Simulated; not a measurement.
# N vacancy in GaN

A defect calculation: N vacancy in GaN, supercell of 16 sites, in the charges +2, +1, 0.

The COD entry's cell or inner coordinates are ideal or old and differ from later refinements, so a difference from it is no clean test against experiment.

Method: DFT PBE, scalar-relativistic, plane waves, PAW.

1 further run of the same task is left out (set aside as unsound or not needed).

## (1) Starting point

Symmetry: P6_3mc, No. 186, hexagonal system. The conventional cell has a = 3.218 Å, b = 3.218 Å, c = 5.243 Å, α = 90.00°, β = 90.00°, γ = 120.00°. Ga (site symmetry 3m) has 4 N at 1.97 to 1.98 Å as nearest neighbours. Around N (site symmetry 3m) lie 4 Ga at 1.97 to 1.98 Å.

Structure file:

```cif
data_structure
_symmetry_space_group_name_H-M 'P 1'
_symmetry_Int_Tables_number 1
_cell_length_a 3.2184
_cell_length_b 3.2184
_cell_length_c 5.2430
_cell_angle_alpha 90.000
_cell_angle_beta 90.000
_cell_angle_gamma 120.000
_cell_volume 47.03
loop_
_atom_site_label
_atom_site_type_symbol
_atom_site_fract_x
_atom_site_fract_y
_atom_site_fract_z
_atom_site_occupancy
Ga1 Ga 0.33333 0.66667 0.99913 1
Ga2 Ga 0.66667 0.33333 0.49913 1
N1 N 0.33333 0.66667 0.37587 1
N2 N 0.66667 0.33333 0.87587 1
```

This cell was relaxed beforehand with the same method: volume 11.76 Å³/atom, gap on the mesh 1.71 eV.

The host's static dielectric tensor, from an earlier linear-response run, has a mean of 10.89.

The perfect supercell (rows 0 0 -1; 0 -2 0; -2 0 0 in vectors of this cell) comes from an earlier run at this level (16 atoms, E(σ→0) -33343.3189 eV, gap 1.71 eV on its own mesh).

## (2) Making the defect

The atom at (0.624, 0.167, 0.333) of the supercell is taken out. A small random displacement (spread 0.05 Å) lets the symmetry of the site break. Its neighbours are 3 Ga at 1.97 Å, 1 Ga at 1.98 Å.

## (3) Charge state 0

Contents of input.yaml:

```yaml
crystal:
  lattice:
    - [0.0, 0.0, -5.2430305161]
    - [3.2184289158, -5.5744824027, 0.0]
    - [-6.4368578316, 0.0, 0.0]
  atoms:
    - { symbol: Ga, position: [0.003350812, 0.1666759435, 0.3352797112], spin: 0.25 }
    - { symbol: Ga, position: [0.0008683113, 0.6666666667, 0.3333333333] }
    - { symbol: Ga, position: [0.0008683113, 0.1666666667, 0.8333333333] }
    - { symbol: Ga, position: [0.0008683113, 0.6666666667, 0.8333333333] }
    - { symbol: Ga, position: [0.5103271878, 0.3316567968, 0.1781856739], spin: 0.25 }
    - { symbol: Ga, position: [0.511004975, 0.8291738597, 0.1682250671], spin: 0.25 }
    - { symbol: Ga, position: [0.507053157, 0.3390406709, 0.6676995013], spin: 0.25 }
    - { symbol: Ga, position: [0.5008683113, 0.8333333333, 0.6666666667] }
    - { symbol: "N", position: [0.6241316887, 0.6666666667, 0.3333333333] }
    - { symbol: "N", position: [0.6241316887, 0.1666666667, 0.8333333333] }
    - { symbol: "N", position: [0.6241316887, 0.6666666667, 0.8333333333] }
    - { symbol: "N", position: [0.1241316887, 0.3333333333, 0.1666666667] }
    - { symbol: "N", position: [0.1241316887, 0.8333333333, 0.1666666667] }
    - { symbol: "N", position: [0.1241316887, 0.3333333333, 0.6666666667] }
    - { symbol: "N", position: [0.1241316887, 0.8333333333, 0.6666666667] }
  host:
    lattice:
      - [3.2184289158, 0.0, 0.0]
      - [-1.6092144579, 2.7872412014, 0.0]
      - [0.0, 0.0, 5.2430305161]
    atoms:
      - { symbol: Ga, position: [0.3333333333, 0.6666666667, -0.0008683113] }
      - { symbol: Ga, position: [0.6666666667, 0.3333333333, 0.4991316887] }
      - { symbol: "N", position: [0.3333333333, 0.6666666667, 0.3758683113] }
      - { symbol: "N", position: [0.6666666667, 0.3333333333, 0.8758683113] }
basis:
  ecutwfc: 420
  xc_grid: 2
kpoints:
  mp_grid: { grid: [3, 3, 3], shift: [0.0, 0.0, 0.0] }
hamiltonian:
  xc: pbe
scf:
  occupations: { method: gaussian, width: 0.01 }
output:
  forces: true
  stress: false
  eigenvalues: true
  populations: true
  charged_corrections:
    defect_position: [0.62413169, 0.16666667, 0.33333333]
    epsilon: [[10.4942, 0.0, 0.0], [0.0, 10.4942, 0.0], [0.0, 0.0, 11.6904]]
magnetization:
  spin_polarized: true
relax:
  adjacent_minimum: "off"
  f_tol: 0.025
  max_steps: 45
```

On the command line:

```bash
$ dft run input.yaml --threads 2 --pin off --max-ram 5120MiB --backend cpu --events-out ev --progress --plain --runs-dir out
```

Standard output (excerpt; [...] marks lines left out):

```text
Warning: RAYON_NUM_THREADS=2 ignored (pool sized by the plan → 2); use --threads N
[...]
Pseudopotentials: kind: paw
Pseudopotential: Ga, paw, valence charge 13, recommended cutoff 420 eV (normal), Ga.paw
Pseudopotential: N, paw, valence charge 5, recommended cutoff 420 eV (normal), N.paw
Functional definition: PBE
[...]
Crystal: 15 atoms, lattice volume = 188.131 Å³
Basis set: ecut = 420 eV, 3713 PW (Γ), exchange–correlation on 72×90×90 points (8 copies of the dense FFT grid, shifted against one another)
Bands: 85, of which v1, the nominal top of the filled ones, is band 70 counted from 1 (69 counted from 0)
Symmetry: 1 space group operations
Space group: P1 (ITA 1), of the structure as read, at distance tolerance 5.7e-5 Å
[...]
spin-set hold released at iteration 6 (site moments contracting): the magnetisation degrees of freedom join the quasi-Newton model from the next iteration; the mixer history was flushed
[...]
relax step   1: F+E_penalty+E_count = -32955.90313696 eV  Δ(F+E_penalty+E_count) = +0.000e0 eV  max|allowed force component| = 6.660e-1 eV/Å  Δτ_max = 0.0000 Å  (11 SCF iters, dr2 threshold 1.56e-5 eV, accepted)
[...]
relax step   5: F+E_penalty+E_count = -32955.96899778 eV  Δ(F+E_penalty+E_count) = -1.492e-3 eV  max|allowed force component| = 2.616e-2 eV/Å  Δτ_max = 0.0247 Å  (9 SCF iters, accepted)
[...]
relax step   6: F+E_penalty+E_count = -32955.96909358 eV  Δ(F+E_penalty+E_count) = -9.580e-5 eV  max|allowed force component| = 3.796e-2 eV/Å  Δτ_max = 0.0076 Å  (8 SCF iters, accepted)
```

## (4) The log goes on: N vacancy (site b), charge +0, atoms relaxed at the host's cell

The log, continued:

```text
SCF iter   1: F=—  HF=-32955.969189 eV  |F-HF|=—  |Δ(HF+E_count)|=         —  Δρ=1.76e-4 (↑8.78e-5 ↓1.76e-4)  dr2=6.33e-5  dr2_m=1.21e-5  M=0.259 μB ∫|m|=0.277 μB  β_m=0.30  ethr=5.05e-7  ⟨swp⟩=2.0  Hψ=5115  notcnv=0  defer=233
preconditioner: auto → Resta (q_TF=auto, 2.594 Å⁻¹)  ε∞=5.0  [insulator: Δε(μ)=0.021 eV  Ē_g=16.052 eV  σ=0.010 eV  W_gap=0.71  n_scr=58 (ndim 8)  ℏωp=31.9 eV  f_vac=0.005  D(μ)=7.12/eV (n_scr^D=58)  ε∞_Penn≈5.0]
spin=Collinear: Resta preconditioning applied to the charge; magnetization (m = ρ↑ − ρ↓) channel mixes plain (no charge-response kernel on spin).
SCF iter   2: F=—  HF=-32955.969158 eV  |F-HF|=—  |Δ(HF+E_count)|=   3.06e-5  Δρ=1.21e-4 (↑5.97e-5 ↓1.21e-4)  dr2=2.70e-5  dr2_m=6.04e-6  M=0.259 μB ∫|m|=0.277 μB  β_m=0.58  ethr=4.55e-8  ⟨swp⟩=1.0  Hψ=2744  notcnv=0  defer=233
SCF iter   3: F=—  HF=-32955.969159 eV  |F-HF|=—  |Δ(HF+E_count)|=   3.17e-7  Δρ=2.03e-5 (↑2.03e-5 ↓1.93e-5)  dr2=2.16e-6  dr2_m=1.65e-7  M=0.259 μB ∫|m|=0.277 μB  β_m=0.57  ethr=1.95e-8  ⟨swp⟩=2.0  Hψ=3895  notcnv=0  defer=233
SCF iter   4: F=—  HF=-32955.969159 eV  |F-HF|=—  |Δ(HF+E_count)|=   9.97e-8  Δρ=7.70e-6 (↑7.70e-6 ↓5.29e-6)  dr2=3.62e-7  dr2_m=1.44e-8  M=0.259 μB ∫|m|=0.277 μB  β_m=0.79  ethr=1.56e-9  ⟨swp⟩=3.0  Hψ=4114  notcnv=0  defer=233
iter 5 did not close the SCF: its close was put off for a magnetic moment that had not settled (scf_convergence_deferred on its scf_iter line)
SCF iter   5: F=-32955.969159 eV  HF=-32955.969159 eV  |F-HF|=4.76e-8  |Δ(HF+E_count)|=   6.97e-8  Δρ=3.30e-6 (↑3.30e-6 ↓2.02e-6)  dr2=6.63e-8  dr2_m=3.12e-9  M=0.259 μB ∫|m|=0.277 μB  β_m=0.74  ethr=7.19e-11  ⟨swp⟩=8.2  Hψ=8944  notcnv=0
iter 6 did not close the SCF: its close was put off for a magnetic moment that had not settled (scf_convergence_deferred on its scf_iter line)
SCF iter   6: F=-32955.969159 eV  HF=-32955.969159 eV  |F-HF|=1.52e-9  |Δ(HF+E_count)|=   5.10e-9  Δρ=1.34e-6 (↑1.34e-6 ↓1.01e-6)  dr2=9.10e-9  dr2_m=5.73e-10  M=0.259 μB ∫|m|=0.277 μB  β_m=0.84  ethr=4.77e-11  ⟨swp⟩=2.0  Hψ=7832  notcnv=0
SCF iter   7: F=-32955.969159 eV  HF=-32955.969159 eV  |F-HF|=1.07e-9  |Δ(HF+E_count)|=   2.64e-9  Δρ=5.37e-7 (↑5.37e-7 ↓3.71e-7)  dr2=1.81e-9  dr2_m=7.52e-11  M=0.259 μB ∫|m|=0.277 μB  ethr=6.55e-12  ⟨swp⟩=1.0  Hψ=6585  notcnv=0
SCF 7 converged in 7 iterations: F = -32955.969159 eV  dr2 = 1.81e-9
relax step   7: F+E_penalty+E_count = -32955.96915869 eV  Δ(F+E_penalty+E_count) = -6.511e-5 eV  max|allowed force component| = 1.177e-2 eV/Å  Δτ_max = 0.0022 Å  (7 SCF iters, accepted)
SCF converged after 7 iterations
Magnetization: 0.2593 μB (69.6296 up, 69.3704 down)
Absolute magnetization: 0.2659 μB (∫|ρ↑−ρ↓|, with the PAW one-centre terms)
Spin contamination: 0.0003 ħ² per cell (⟨S²⟩ above its minimum at these occupations)
Per-site moments (μB) at R_I (Å): [(0.004119238422935244, 0.8162837015938478), (0.00011987597303081888, 0.8093191844136374), (0.00042041121538628496, 0.8095287187892612), (0.00013852185134123092, 0.809296085485834), (0.011823527296614426, 0.8154476130102855), (0.014915083712628589, 0.8162036900338216), (0.011529843023806403, 0.8155817546121705), (-2.0987386319151007e-5, 0.8105621609812318), (0.009299966751890005, 0.8105621609812318), (0.004857391522338517, 0.8109434101516164), (0.00898880527678724, 0.8105703337489266), (0.008092786703635016, 0.8133242858064539), (0.010678368128905281, 0.8141456528891343), (0.007907540583465643, 0.8133158552482163), (0.00093531345416933, 0.809296085485834)]
Free energy (F): -32955.969159 eV
Harris-Foulkes:  -32955.969159 eV  (|F-HF|=1.07e-9)
Internal energy: -32955.968805 eV  (E = F + TS)
E sigma→0 (E₀):  -32955.968982 eV
Entropy (-TS):   -0.000354 eV (-0.024 meV/atom)
Fermi energy:    11.093864 eV
--- Per-component energies (eV) ---
  E_band       = -167.541745
  E_kinetic    = 1832.988809
  E_local      = -15848.518486  (includes V_loc(G=0)·N_el)
  E_nonlocal   = 3743.025916
  E_hartree    = 7282.381772
  E_xc         = -966.366597
  E_vxc        = -990.931302  (∫ρ·V_xc dr)
  E_paw        = -16828.124833  (= ΣΔE_a)
  E_vpaw       = -3468.871668  (= ΣTr[D̂ρ^β])
  E_aug_tail   = 0.000359  (compensation charges beyond the density's cutoff)
  E_ewald      = -12171.355744
  E_smearing   = -0.000354  (= −TS)
  E_closure    = 0.000000  (closes the sum)
  Σ components = -32955.969159   (vs F -32955.969159, Δ=0.00e0)
--- Forces (eV/Å), atoms counted from 1 ---
  atom   1  Ga     0.00012719     0.00119028    -0.00892656
  atom   2  Ga     0.00042089    -0.00060048    -0.00716795
  atom   3  Ga     0.00055077    -0.00034774    -0.00725573
  atom   4  Ga    -0.00135073     0.00040653    -0.00741619
  atom   5  Ga    -0.00107666     0.00052620     0.00799450
  atom   6  Ga    -0.00081676    -0.00083702     0.01176561
  atom   7  Ga    -0.00006874     0.00117711     0.00980041
  atom   8  Ga     0.00017800    -0.00010233     0.00650443
  atom   9  N     -0.00012493    -0.00186819     0.00025614
  atom  10  N      0.00217153     0.00036288     0.00018054
  atom  11  N      0.00009746     0.00116049    -0.00138420
  atom  12  N     -0.00074933     0.00061921    -0.00046616
  atom  13  N      0.00090851    -0.00022783    -0.00153584
  atom  14  N     -0.00072806    -0.00132319    -0.00279725
  atom  15  N      0.00045611    -0.00013801     0.00044552
  max |Σ_I F_I| component: 4.75e-6 eV/Å
--- Band table (eV; the first three rows and the last of 28) ---
[... 4 lines left out ...]
--- Relaxed structure (7 steps of the walk, 7 accepted, 0 SCFs on fresh bases) ---
  F+E_penalty+E_count = -32955.96915869 eV   max|allowed force component| = 1.177e-2 eV/Å
  atoms:
    - { symbol: Ga, position: [-0.012248228573315206, 0.16497591636339884, 0.3334955227687272] }
    - { symbol: Ga, position: [0.0038545017648343393, 0.666856424085726, 0.3351503722163661] }
    - { symbol: Ga, position: [0.0028661554881658827, 0.16573224864144503, 0.8339356787641331] }
    - { symbol: Ga, position: [0.0038039834427458486, 0.6668657804706021, 0.8338391808600951] }
    - { symbol: Ga, position: [0.5067894029431568, 0.33097269258385803, 0.17229289635970316] }
    - { symbol: Ga, position: [0.5098539238641128, 0.8405225294877673, 0.17139970528082796] }
    - { symbol: Ga, position: [0.5066532549585004, 0.3309381377537967, 0.6608569344452331] }
    - { symbol: Ga, position: [0.5024595925920028, 0.833795934797469, 0.6679782464982577] }
    - { symbol: N, position: [0.6267726652362648, 0.6671133452829169, 0.3354355743748104] }
    - { symbol: N, position: [0.6256397279572211, 0.16688723017762092, 0.8345289781113581] }
    - { symbol: N, position: [0.6267008311216041, 0.6671200807676692, 0.8338726121064451] }
    - { symbol: N, position: [0.1241185408845, 0.33159606287045473, 0.16874138263466779] }
    - { symbol: N, position: [0.12665946730055208, 0.8349049247698831, 0.16851250400264425] }
    - { symbol: N, position: [0.12396769802203397, 0.33157678575881355, 0.6649303493909953] }
    - { symbol: N, position: [0.12623968089761994, 0.8333558437885791, 0.6677533489857362] }
--- Löwdin populations: 15 sites ---
  site symbol       q [e]    m [muB]
     0     Ga     12.4309     0.0207
     1     Ga     12.2390     0.0019
     2     Ga     12.2391     0.0024
     3     Ga     12.2390     0.0019
     4     Ga     12.4491     0.0524
     5     Ga     12.4565     0.0616
     6     Ga     12.4486     0.0514
     7     Ga     12.2470     0.0026
     8      N      5.7115     0.0115
     9      N      5.7104     0.0057
    10      N      5.7114     0.0111
    11      N      5.7022     0.0088
    12      N      5.7024     0.0120
    13      N      5.7022     0.0085
    14      N      5.7302     0.0012
  spilling = 0.002019 (of n_electrons = 139.000000)
```

Wall time 4.1 min (2 threads of Intel Xeon at 2.70GHz, shared host); peak memory 0.74 GiB.

Step by step:

| step | energy from step 1 (eV/cell) | largest force component (eV/Å) |
| --- | --- | --- |
| 1 | 0.0000 | 0.6660 |
| 2 | -0.0475 | 0.2982 |
| 3 | -0.0630 | 0.0958 |
| 4 | -0.0644 | 0.0598 |
| 5 | -0.0659 | 0.0262 |
| 6 | -0.0660 | 0.0380 |
| 7 | -0.0660 | 0.0118 |

Step 1 is the start.

Largest move: Ga1, 0.08 Å.

Total moment 0.26 μB. The largest moments inside atomic spheres (μB): no single atom.

## (5) Charge 0, second spin start

From the relaxed positions the run starts again with a total moment of 3 μB; the lower of the two states is kept.

Contents of input.yaml:

```yaml
crystal:
  lattice:
    - [0.0, 0.0, -5.2430305161]
    - [3.2184289158, -5.5744824027, 0.0]
    - [-6.4368578316, 0.0, 0.0]
  atoms:
    - { symbol: Ga, position: [-0.0122482286, 0.1649759164, 0.3334955228], spin: 0.75 }
    - { symbol: Ga, position: [0.0038545018, 0.6668564241, 0.3351503722] }
    - { symbol: Ga, position: [0.0028661555, 0.1657322486, 0.8339356788] }
    - { symbol: Ga, position: [0.0038039834, 0.6668657805, 0.8338391809] }
    - { symbol: Ga, position: [0.5067894029, 0.3309726926, 0.1722928964], spin: 0.75 }
    - { symbol: Ga, position: [0.5098539239, 0.8405225295, 0.1713997053], spin: 0.75 }
    - { symbol: Ga, position: [0.506653255, 0.3309381378, 0.6608569344], spin: 0.75 }
    - { symbol: Ga, position: [0.5024595926, 0.8337959348, 0.6679782465] }
    - { symbol: "N", position: [0.6267726652, 0.6671133453, 0.3354355744] }
    - { symbol: "N", position: [0.625639728, 0.1668872302, 0.8345289781] }
    - { symbol: "N", position: [0.6267008311, 0.6671200808, 0.8338726121] }
    - { symbol: "N", position: [0.1241185409, 0.3315960629, 0.1687413826] }
    - { symbol: "N", position: [0.1266594673, 0.8349049248, 0.168512504] }
    - { symbol: "N", position: [0.123967698, 0.3315767858, 0.6649303494] }
    - { symbol: "N", position: [0.1262396809, 0.8333558438, 0.667753349] }
  host:
    lattice:
      - [3.2184289158, 0.0, 0.0]
      - [-1.6092144579, 2.7872412014, 0.0]
      - [0.0, 0.0, 5.2430305161]
    atoms:
      - { symbol: Ga, position: [0.3333333333, 0.6666666667, -0.0008683113] }
      - { symbol: Ga, position: [0.6666666667, 0.3333333333, 0.4991316887] }
      - { symbol: "N", position: [0.3333333333, 0.6666666667, 0.3758683113] }
      - { symbol: "N", position: [0.6666666667, 0.3333333333, 0.8758683113] }
basis:
  ecutwfc: 420
  xc_grid: 2
kpoints:
  mp_grid: { grid: [3, 3, 3], shift: [0.0, 0.0, 0.0] }
hamiltonian:
  xc: pbe
scf:
  occupations: { method: gaussian, width: 0.01 }
output:
  forces: true
  stress: false
  eigenvalues: true
  populations: true
  charged_corrections:
    defect_position: [0.62413169, 0.16666667, 0.33333333]
    epsilon: [[10.4942, 0.0, 0.0], [0.0, 10.4942, 0.0], [0.0, 0.0, 11.6904]]
  write_density: true
  write_potential: true
  elf: true
  volumetric_format: npy
magnetization:
  spin_polarized: true
relax:
  adjacent_minimum: "off"
  f_tol: 0.025
  max_steps: 45
```

On the command line:

```bash
$ dft run input.yaml --threads 2 --pin off --max-ram 5120MiB --backend cpu --events-out ev --progress --plain --runs-dir out
```

Standard output (excerpt; [...] marks lines left out):

```text
Warning: RAYON_NUM_THREADS=2 ignored (pool sized by the plan → 2); use --threads N
[...]
[... 4 set-up lines as earlier in the session ...]
[...]
Crystal: 15 atoms, lattice volume = 188.131 Å³
[...]
relax step   2: F+E_penalty+E_count = -32955.96915869 eV  Δ(F+E_penalty+E_count) = -3.333e-8 eV  max|allowed force component| = 1.177e-2 eV/Å  Δτ_max = 0.0000 Å  (4 SCF iters, accepted)
SCF converged after 4 iterations
Magnetization: 0.2593 μB (69.6296 up, 69.3704 down)
Absolute magnetization: 0.2659 μB (∫|ρ↑−ρ↓|, with the PAW one-centre terms)
Spin contamination: 0.0003 ħ² per cell (⟨S²⟩ above its minimum at these occupations)
```

(Part 1 of 3 ends here.)
